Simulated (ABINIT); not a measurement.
# TaRu (Pm-3m) in ABINIT: convergence with pawecutdg

Aim: find how far pawecutdg must go before the results for TaRu settle, at RPBE. This setting moves, with any that are tied to it; all else stays.

Program: ABINIT 10.8.3 (patched build). These are calculated values, not measurements. Logs are shortened: lines on timing, memory, paths and dates and some standing lists are left out, and cuts for length are marked. The log counts tension as positive stress, the text compression.

### Step 1. The structure

It takes space group Pm-3m (No. 221, cubic). The conventional cell has a = 3.187 Å, b = 3.187 Å, c = 3.187 Å, α = 90.00°, β = 90.00°, γ = 90.00°. Ta (site symmetry m-3m) has 8 Ru at 2.76 Å as nearest neighbours. Around Ru (site symmetry m-3m) lie 8 Ta at 2.76 Å.

### Step 2. With pawecutdg 19 Ha

File run.abi:

```
# Pseudopotentials
pp_dirpath "./"
pseudos "Ta.GGA_PBE-JTH.xml, Ru.GGA_PBE-JTH.xml"

# Structure
acell 6.0225571592 6.0225571592 6.0225571592
rprim
     1.0000000000     0.0000000000     0.0000000000
     0.0000000000     1.0000000000     0.0000000000
     0.0000000000     0.0000000000     1.0000000000
ntypat 2
znucl 73 44
natom 2
typat 1 2
xred
     0.5000000000     0.5000000000     0.5000000000
     0.0000000000     0.0000000000     0.0000000000

# Plane-wave basis
ecut 19.0
pawecutdg 19.0
pawxcdev 0

# k points
kptopt 1
ngkpt 8 8 8
nshiftk 1
shiftk 0.0 0.0 0.0

# Exchange and correlation
ixc 15

# Bands and occupations
nband 19
occopt 6
tsmear 0.1 eV

# SCF cycle
nstep 100
tolvrs 1.0e-9

# Output
iomode 3
prtwf 0
prtden 0
prteig 0
prtebands 0
enunit 1
```

Potentials or basis: JTH PAW PBE v2.0.

Run with:

```bash
$ abinit run.abi > log 2>&1
```

It took 20 s on 1 thread of Arm Neoverse V2, shared host; peak memory 0.1 GiB.

The run converged. Its results:

```yaml
Free_energy: -4204.3008 eV
Pressure: 0.7 GPa
Band_gap_on_the_k_mesh: none (metal or under the smearing width)
Valence_electrons_inside_the_program's_atomic_spheres: Ta 10.49; Ru 13.78
```

### Step 3. With pawecutdg 22.8

Changes to run.abi since step 2:

```diff
@@ -20,3 +20,3 @@
 ecut 19.0
-pawecutdg 19.0
+pawecutdg 22.8
 pawxcdev 0
```

Potentials or basis: JTH PAW PBE v2.0.

Run with:

```bash
$ abinit run.abi > log 2>&1
```

Run time: 19 s. Hardware: 1 thread of Arm Neoverse V2, shared host; peak memory 0.1 GiB.

Results (log left out):

- Free energy: -4204.2989 eV
- Pressure: 0.4 GPa
- Band gap on the k mesh: none (metal or under the smearing width)
- Valence electrons inside the program's atomic spheres: Ta 10.52; Ru 13.73

### Step 4. With pawecutdg 28.5

Changes to run.abi since step 3:

```diff
@@ -20,3 +20,3 @@
 ecut 19.0
-pawecutdg 22.8
+pawecutdg 28.5
 pawxcdev 0
```

Run with:

```bash
$ abinit run.abi > log 2>&1
```

It took 19 s on 1 thread of Arm Neoverse V2, shared host; peak memory 0.1 GiB.

It converged, with:

```
Free energy                                           : -4204.3005 eV
Pressure                                              : 0.6 GPa
Band gap on the k mesh                                : none (metal or under the smearing width)
Valence electrons inside the program's atomic spheres : Ta 10.47; Ru 13.73
```

### Step 5. With pawecutdg 34.2

Changes to run.abi since step 4:

```diff
@@ -20,3 +20,3 @@
 ecut 19.0
-pawecutdg 28.5
+pawecutdg 34.2
 pawxcdev 0
```

Run with:

```bash
$ abinit run.abi > log 2>&1
```

Wall time 19 s (1 thread of Arm Neoverse V2, shared host); peak memory 0.1 GiB.

The run converged. Its results:

```yaml
Free_energy: -4204.3006 eV
Pressure: 0.6 GPa
Band_gap_on_the_k_mesh: none (metal or under the smearing width)
Valence_electrons_inside_the_program's_atomic_spheres: Ta 10.50; Ru 13.73
```

### Step 6. With pawecutdg 41.8

Changes to run.abi since step 5:

```diff
@@ -20,3 +20,3 @@
 ecut 19.0
-pawecutdg 34.2
+pawecutdg 41.8
 pawxcdev 0
```

Potentials or basis: JTH PAW PBE v2.0.

Run with:

```bash
$ abinit run.abi > log 2>&1
```

It took 20 s on 1 thread of Arm Neoverse V2, shared host; peak memory 0.11 GiB.

It converged, with:

* Free energy: -4204.2997 eV
* Pressure: 0.6 GPa
* Band gap on the k mesh: none (metal or under the smearing width)
* Valence electrons inside the program's atomic spheres: Ta 10.52; Ru 13.77

### Step 7. With pawecutdg 51.3

Changes to run.abi since step 6:

```diff
@@ -20,3 +20,3 @@
 ecut 19.0
-pawecutdg 41.8
+pawecutdg 51.3
 pawxcdev 0
```

Run with:

```bash
$ abinit run.abi > log 2>&1
```

Run time: 20 s. Hardware: 1 thread of Arm Neoverse V2, shared host; peak memory 0.11 GiB.

The run converged. Its results:

* Free energy: -4204.3002 eV
* Pressure: 0.6 GPa
* Band gap on the k mesh: none (metal or under the smearing width)
* Valence electrons inside the program's atomic spheres: Ta 10.49; Ru 13.73

### Step 8. With pawecutdg 62.7

Changes to run.abi since step 7:

```diff
@@ -20,3 +20,3 @@
 ecut 19.0
-pawecutdg 51.3
+pawecutdg 62.7
 pawxcdev 0
```

Potentials or basis: JTH PAW PBE v2.0.

Run with:

```bash
$ abinit run.abi > log 2>&1
```

run.abo:

```text
.Version 10.8.3 of ABINIT
 Symmetries : space group Pm -3 m (#221); Bravais cP (primitive cubic)
================================================================================
 Values of the parameters that define the memory need of the present run
     intxc =       0    ionmov =       0      iscf =      17    lmnmax =      18
     lnmax =       6     mgfft =      24  mpssoang =       3    mqgrid =    3001
     natom =       2  nloc_mem =       2    nspden =       1   nspinor =       1
    nsppol =       1      nsym =      48    n1xccc =       1    ntypat =       2
    occopt =       6   xclevel =       2
       mpw =         882          nfft =       13824          nkpt =          35
 PAW method is used; the additional fine FFT grid is defined by:
   mgfftf=        45    nfftf =     91125
================================================================================
================================================================================

--------------------------------------------------------------------------------
------------- Echo of variables that govern the present computation ------------
--------------------------------------------------------------------------------
 -outvars: echo values of preprocessed input variables --------
            acell      6.0225571592E+00  6.0225571592E+00  6.0225571592E+00 Bohr
              amu      1.80947900E+02  1.01070000E+02
             ecut      1.90000000E+01 Hartree
           enunit           1
              ixc          15
         kptrlatt        8    0    0      0    8    0      0    0    8
          kptrlen      4.81804573E+01
            natom           2
            nband          19
            ngfft          24      24      24
          ngfftdg          45      45      45
             nkpt          35
            nstep         100
             nsym          48
           ntypat           2
           occopt           6
        pawecutdg      6.27000000E+01 Hartree
         pawxcdev           0
           prtden           0
        prtebands           0
           prteig           0
            prtwf           0
          spgroup         221
           tolvrs      1.00000000E-09
           tsmear      3.67493222E-03 Hartree
            typat      1  2
           useylm           1
           xangst      1.5934999989E+00  1.5934999989E+00  1.5934999989E+00
                       0.0000000000E+00  0.0000000000E+00  0.0000000000E+00
            xcart      3.0112785796E+00  3.0112785796E+00  3.0112785796E+00
                       0.0000000000E+00  0.0000000000E+00  0.0000000000E+00
             xred      5.0000000000E-01  5.0000000000E-01  5.0000000000E-01
                       0.0000000000E+00  0.0000000000E+00  0.0000000000E+00
            znucl       73.00000   44.00000

================================================================================

 chkinp: Checking input parameters for consistency.

================================================================================
== DATASET  1 ==================================================================

--- !DatasetInfo
iteration_state: {dtset: 1, }
dimensions: {natom: 2, nkpt: 35, mband: 19, nsppol: 1, nspinor: 1, nspden: 1, mpw: 882, }
cutoff_energies: {ecut:  19.0, pawecutdg:  62.7, }
electrons: {nelect:   2.90000000E+01, charge:   0.00000000E+00, occopt:   6.00000000E+00, tsmear:   3.67493222E-03, }
meta: {optdriver: 0, ionmov: 0, optcell: 0, iscf: 17, paral_kgb: 0, }
...

 Exchange-correlation functional for the present dataset will be:
  GGA: RPBE functional - ixc=15
  Hammer, L. B. Hansen, and J. K. Norskov, PRB 59, 7413 (1999)

 Real(R)+Recip(G) space primitive vectors, cartesian coordinates (Bohr,Bohr^-1):
 R(1)=  6.0225572  0.0000000  0.0000000  G(1)=  0.1660424  0.0000000  0.0000000
 R(2)=  0.0000000  6.0225572  0.0000000  G(2)=  0.0000000  0.1660424  0.0000000
 R(3)=  0.0000000  0.0000000  6.0225572  G(3)=  0.0000000  0.0000000  0.1660424
 Unit cell volume ucvol=  2.1844534E+02 bohr^3
 Angles (23,13,12)=  9.00000000E+01  9.00000000E+01  9.00000000E+01 degrees

[... 75 lines left out ...]
etotal    :  -1.54505182E+02
entropy   :   0.00000000E+00
fermie    :   2.79676668E-01
cartesian_stress_tensor: # hartree/bohr^3
- [ -2.02347926E-05,   0.00000000E+00,   0.00000000E+00, ]
- [  0.00000000E+00,  -2.02347926E-05,   0.00000000E+00, ]
- [  0.00000000E+00,   0.00000000E+00,  -2.02347926E-05, ]
pressure_GPa:   5.9533E-01
xred      :
- [  5.0000E-01,   5.0000E-01,   5.0000E-01, Ta]
- [  0.0000E+00,   0.0000E+00,   0.0000E+00, Ru]
cartesian_forces: # hartree/bohr
- [ -0.00000000E+00,  -0.00000000E+00,  -0.00000000E+00, ]
- [ -0.00000000E+00,  -0.00000000E+00,  -0.00000000E+00, ]
force_length_stats: {min:   0.00000000E+00, max:   0.00000000E+00, mean:   0.00000000E+00, }
...

 Integrated electronic density in atomic spheres:
 ------------------------------------------------
 Atom  Sphere_radius  Integrated_density
    1        2.41973         10.51393015
    2        2.21047         13.73706290

================================================================================

 ----iterations are completed or convergence reached----

 Mean square residual over all n,k,spin=   72.175E-08; max=  23.155E-05
 reduced coordinates (array xred) for    2 atoms
       0.500000000000      0.500000000000      0.500000000000
       0.000000000000      0.000000000000      0.000000000000
 rms dE/dt=  0.0000E+00; max dE/dt=  0.0000E+00; dE/dt below (all hartree)
    1       0.000000000000      0.000000000000      0.000000000000
    2       0.000000000000      0.000000000000      0.000000000000

 cartesian coordinates (angstrom) at end:
    1      1.59349999892363     1.59349999892363     1.59349999892363
    2      0.00000000000000     0.00000000000000     0.00000000000000

 cartesian forces (hartree/bohr) at end:
    1     -0.00000000000000    -0.00000000000000    -0.00000000000000
    2     -0.00000000000000    -0.00000000000000    -0.00000000000000
 frms,max,avg= 0.0000000E+00 0.0000000E+00   0.000E+00  0.000E+00  0.000E+00 h/b

 cartesian forces (eV/Angstrom) at end:
    1     -0.00000000000000    -0.00000000000000    -0.00000000000000
    2     -0.00000000000000    -0.00000000000000    -0.00000000000000
 frms,max,avg= 0.0000000E+00 0.0000000E+00   0.000E+00  0.000E+00  0.000E+00 e/A
 length scales=  6.022557159200  6.022557159200  6.022557159200 bohr
              =  3.186999997847  3.186999997847  3.186999997847 angstroms
 Fermi (or HOMO) energy (eV) =   7.61039   Average Vxc (eV)= -12.70089
 Eigenvalues (   eV  ) for nkpt=  35  k points:
 kpt#   1, nband= 19, wtk=  0.00195, kpt=  0.0000  0.0000  0.0000 (reduced coord)
 -65.57835  -61.21386  -35.56557  -35.56557  -35.56557  -27.51416  -27.51416  -27.51416
  -1.19411    1.78854    1.78854    5.26005    5.26005    5.26005    8.58666    8.58666
  11.57258   11.57258   11.57258
 prteigrs : prtvol=0 or 1, do not print more k-points.

--- !EnergyTerms
iteration_state     : {dtset: 1, }
comment             : Components of total free energy in Hartree
kinetic             :  1.74068741920310E+01
hartree             :  2.38446709897540E+01
xc                  : -1.20440960285528E+01
Ewald energy        : -1.27807570075052E+02
psp_core            :  1.44794911276316E+01
local_psp           : -6.09780423614068E+01
PAW spherical_terms : -9.40642962405012E+00
internal            : -1.54505101779645E+02
'-kT*entropy'       : -7.34912721066614E-05
total_energy        : -1.54505175270917E+02
total_energy_eV     : -4.20430000129992E+03
...

--- !EnergyTermsDC
iteration_state     : {dtset: 1, }
comment             : '"Double-counting" decomposition of free energy'
band_energy         : -2.13069618438553E+01
Ewald energy        : -1.27807570075052E+02
psp_core            :  1.44794911276316E+01
xc_dc               : -2.68452533010871E+01
PAW spherical_terms :  6.97518529533558E+00
internal            : -1.54505108797027E+02
'-kT*entropy'       : -7.34912721066614E-05
total_energy_dc     : -1.54505182288300E+02
total_energy_dc_eV  : -4.20430019225262E+03
...

--- !EnergyTermsWithPAWCore
iteration_state     : {dtset: 1, }
comment             : 'Components of total free energy, including PAW core contributions'
Total energy        : -2.01367580936713E+04
Total energy DC     : -2.01367581006887E+04
Total energy (eV)   : -5.47949102228775E+05
Total energy DC (eV): -5.47949102419727E+05
...

 Cartesian components of stress tensor (hartree/bohr^3)
  sigma(1 1)= -2.02347926E-05  sigma(3 2)=  0.00000000E+00
  sigma(2 2)= -2.02347926E-05  sigma(3 1)=  0.00000000E+00
  sigma(3 3)= -2.02347926E-05  sigma(2 1)=  0.00000000E+00

-Cartesian components of stress tensor (GPa)         [Pressure=  5.9533E-01 GPa]
- sigma(1 1)= -5.95328151E-01  sigma(3 2)=  0.00000000E+00
- sigma(2 2)= -5.95328151E-01  sigma(3 1)=  0.00000000E+00
- sigma(3 3)= -5.95328151E-01  sigma(2 1)=  0.00000000E+00

== END DATASET(S) ==============================================================
================================================================================

 -outvars: echo values of variables after computation  --------
            acell      6.0225571592E+00  6.0225571592E+00  6.0225571592E+00 Bohr
           etotal     -1.5450518229E+02
            fcart     -0.0000000000E+00 -0.0000000000E+00 -0.0000000000E+00
                      -0.0000000000E+00 -0.0000000000E+00 -0.0000000000E+00
           strten     -2.0234792557E-05 -2.0234792557E-05 -2.0234792557E-05
                       0.0000000000E+00  0.0000000000E+00  0.0000000000E+00
           xangst      1.5934999989E+00  1.5934999989E+00  1.5934999989E+00
                       0.0000000000E+00  0.0000000000E+00  0.0000000000E+00
             xred      5.0000000000E-01  5.0000000000E-01  5.0000000000E-01
                       0.0000000000E+00  0.0000000000E+00  0.0000000000E+00
 Calculation completed.
```

Wall time 21 s (1 thread of Arm Neoverse V2, shared host); peak memory 0.12 GiB.

What came out:

```yaml
Free_energy: -4204.3002 eV
Pressure: 0.6 GPa
Band_gap_on_the_k_mesh: none (metal or under the smearing width)
Valence_electrons_inside_the_program's_atomic_spheres: Ta 10.51; Ru 13.74
```

### Step 9. Result

```tsv
pawecutdg	energy less the tightest run (meV/atom)	pressure (GPa)	SCF cycles	CPU time (s)	peak memory (GiB)
19 Ha	-0.29	0.71	16	20	0.1
22.8	0.65	0.40	15	19	0.1
28.5	-0.16	0.63	15	19	0.1
34.2	-0.22	0.59	15	18	0.1
41.8	0.24	0.56	16	20	0.11
51.3	0.01	0.61	16	20	0.11
62.7	0.00	0.60	17	21	0.12
```

Against the tightest run, the energy stays within 1 meV/atom from 19 Ha on; the pressure stays within 0.1 GPa from 28.5 on. The tightest run that finished is the yardstick and may itself not be fully converged.

Caveats: the PAW data sets were made with another functional, which shifts forces and pressure a little.
